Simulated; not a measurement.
**TaRu (Cmmm), symmetry broken, then relaxed**

Level of theory: DFT PBE, scalar-relativistic, plane waves, PAW. The runs took a 420 eV cutoff, a Γ-centred 8×8×8 mesh and Gaussian smearing (0.15 eV). Spin–orbit coupling is left out, which can shift energies with elements as heavy as these. No spin polarisation. Energies are free energies at this smearing, counted from the undisturbed cell; pressure is positive in compression.

Reference structure (relaxed at this level; it needn't be the usual structure):

```
CELL_PARAMETERS angstrom
-4.32000 0.00000 -3.42787
4.32000 0.00000 -3.42787
0.00000 -4.32099 3.42787
ATOMIC_POSITIONS crystal
Ta 0.00000 0.00000 0.50000
Ta 0.00000 0.50000 0.00000
Ta 0.50000 0.00000 0.00000
Ta 0.50000 0.50000 0.50000
Ru 0.50000 0.50000 0.00000
Ru 0.50000 0.00000 0.50000
Ru 0.00000 0.50000 0.50000
Ru 0.00000 0.00000 0.00000
```

The atoms are displaced (Å, in the unstrained cell):

```
atom ux uy uz
 Ta1   0.017   0.007   0.007
 Ta2   0.017   0.007   0.007
 Ta3   0.017   0.007   0.007
 Ta4   0.017   0.007   0.007
 Ru5  -0.017  -0.007  -0.007
 Ru6  -0.017  -0.007  -0.007
 Ru7  -0.017  -0.007  -0.007
 Ru8  -0.017  -0.007  -0.007
```

Cell and atoms are then relaxed.

**Question.** Does the relaxation return to the undisturbed structure?

**Answer.** Yes (up to a choice of domain or origin): same space group and volume, and an energy -0.1 meV/atom from it. The disturbance itself cost 2.0 meV/atom. The final space group reads P4/mmm (tolerance 0.05 Å) and the volume changes by -0.01 %.

Final structure:

```yaml
crystal:
  lattice:
    - [-4.32479, 0.00000, -3.42067]
    - [4.32479, 0.00000, -3.42066]
    - [0.00000, -4.32479, 3.42066]
  atoms:
    - { symbol: Ta, position: [0.00000, 0.00000, 0.50000] }
    - { symbol: Ta, position: [0.00000, 0.50000, 0.00000] }
    - { symbol: Ta, position: [0.50000, 0.00000, 0.00000] }
    - { symbol: Ta, position: [0.50000, 0.50000, 0.50000] }
    - { symbol: Ru, position: [0.50000, 0.50000, 0.00000] }
    - { symbol: Ru, position: [0.50000, 0.00000, 0.50000] }
    - { symbol: Ru, position: [0.00000, 0.50000, 0.50000] }
    - { symbol: Ru, position: [0.00000, 0.00000, 0.00000] }
```

The relaxation, step by step (energy from the first step; small jumps at an unchanged geometry come where the plane waves are selected anew for the new cell):

```
step  ΔE (meV/atom) largest force component (eV/Å) pressure (GPa)
   1            0.0                           0.177            0.10
   2           -1.9                           0.015           -0.04
   3           -2.0                           0.015            0.11
   4           -2.1                           0.000           -0.13
   5           -2.1                           0.000            0.00
   6           -2.1                           0.000            0.00
```

Frames along the relaxation (Å, eV/Å):

```xyz
8
Lattice="-4.320 0.000 -3.428 4.320 0.000 -3.428 0.000 -4.321 3.428" Properties=species:S:1:pos:R:3:forces:R:3 pbc="T T T" step=1
Ta    0.017   -2.153    1.721   -0.177   -0.072   -0.064
Ta    2.177    0.007   -1.707   -0.177   -0.072   -0.064
Ta   -2.143    0.007   -1.707   -0.177   -0.072   -0.064
Ta    0.017   -2.153   -1.707   -0.177   -0.072   -0.064
Ru   -0.017   -0.007   -3.435    0.177    0.072    0.064
Ru   -2.177   -2.168   -0.007    0.177    0.072    0.064
Ru    2.143   -2.168   -0.007    0.177    0.072    0.064
Ru   -0.017   -0.007   -0.007    0.177    0.072    0.064
8
Lattice="-4.329 0.002 -3.405 4.332 -0.001 -3.410 0.000 -4.336 3.409" Properties=species:S:1:pos:R:3:forces:R:3 pbc="T T T" step=2
Ta   -0.001   -2.168    1.706    0.010    0.003   -0.015
Ta    2.165   -0.001   -1.704    0.010    0.003   -0.015
Ta   -2.165    0.001   -1.701    0.010    0.003   -0.015
Ta    0.001   -2.168   -1.702    0.010    0.003   -0.015
Ru    0.003    0.001   -3.410   -0.010   -0.003    0.015
Ru   -2.163   -2.167    0.000   -0.010   -0.003    0.015
Ru    2.167   -2.168   -0.002   -0.010   -0.003    0.015
Ru    0.001    0.000   -0.002   -0.010   -0.003    0.015
8
Lattice="-4.319 -0.001 -3.427 4.320 0.001 -3.428 -0.002 -4.320 3.428" Properties=species:S:1:pos:R:3:forces:R:3 pbc="T T T" step=3
Ta   -0.002   -2.161    1.714    0.015    0.006   -0.003
Ta    2.159    0.000   -1.714    0.015    0.006   -0.003
Ta   -2.161   -0.001   -1.713    0.015    0.006   -0.003
Ta   -0.002   -2.161   -1.713    0.015    0.006   -0.003
Ru    0.002    0.001   -3.428   -0.015   -0.006    0.003
Ru   -2.159   -2.160    0.000   -0.015   -0.006    0.003
Ru    2.161   -2.159    0.000   -0.015   -0.006    0.003
Ru    0.001    0.001    0.000   -0.015   -0.006    0.003
8
Lattice="-4.325 0.000 -3.421 4.325 0.000 -3.422 0.000 -4.325 3.422" Properties=species:S:1:pos:R:3:forces:R:3 pbc="T T T" step=4
Ta    0.000   -2.163    1.711    0.000    0.000    0.000
Ta    2.163    0.000   -1.711    0.000    0.000    0.000
Ta   -2.163    0.000   -1.711    0.000    0.000    0.000
Ta    0.000   -2.163   -1.711    0.000    0.000    0.000
Ru    0.000    0.000   -3.422    0.000    0.000    0.000
Ru   -2.163   -2.163    0.000    0.000    0.000    0.000
Ru    2.163   -2.163    0.000    0.000    0.000    0.000
Ru    0.000    0.000    0.000    0.000    0.000    0.000
8
Lattice="-4.325 0.000 -3.421 4.325 0.000 -3.421 0.000 -4.325 3.421" Properties=species:S:1:pos:R:3:forces:R:3 pbc="T T T" step=5
Ta    0.000   -2.162    1.710    0.000    0.000    0.000
Ta    2.162    0.000   -1.710    0.000    0.000    0.000
Ta   -2.162    0.000   -1.710    0.000    0.000    0.000
Ta    0.000   -2.162   -1.710    0.000    0.000    0.000
Ru    0.000    0.000   -3.421    0.000    0.000    0.000
Ru   -2.162   -2.162    0.000    0.000    0.000    0.000
Ru    2.162   -2.162    0.000    0.000    0.000    0.000
Ru    0.000    0.000    0.000    0.000    0.000    0.000
8
Lattice="-4.325 0.000 -3.421 4.325 0.000 -3.421 0.000 -4.325 3.421" Properties=species:S:1:pos:R:3:forces:R:3 pbc="T T T" step=6
Ta    0.000   -2.162    1.710    0.000    0.000    0.000
Ta    2.162    0.000   -1.710    0.000    0.000    0.000
Ta   -2.162    0.000   -1.710    0.000    0.000    0.000
Ta    0.000   -2.162   -1.710    0.000    0.000    0.000
Ru    0.000    0.000   -3.421    0.000    0.000    0.000
Ru   -2.162   -2.162    0.000    0.000    0.000    0.000
Ru    2.162   -2.162    0.000    0.000    0.000    0.000
Ru    0.000    0.000    0.000    0.000    0.000    0.000
```

Cost: 3 runs of about 23 core-minutes in all, on Intel Xeon Platinum 8488C (Sapphire Rapids) (shared hosts).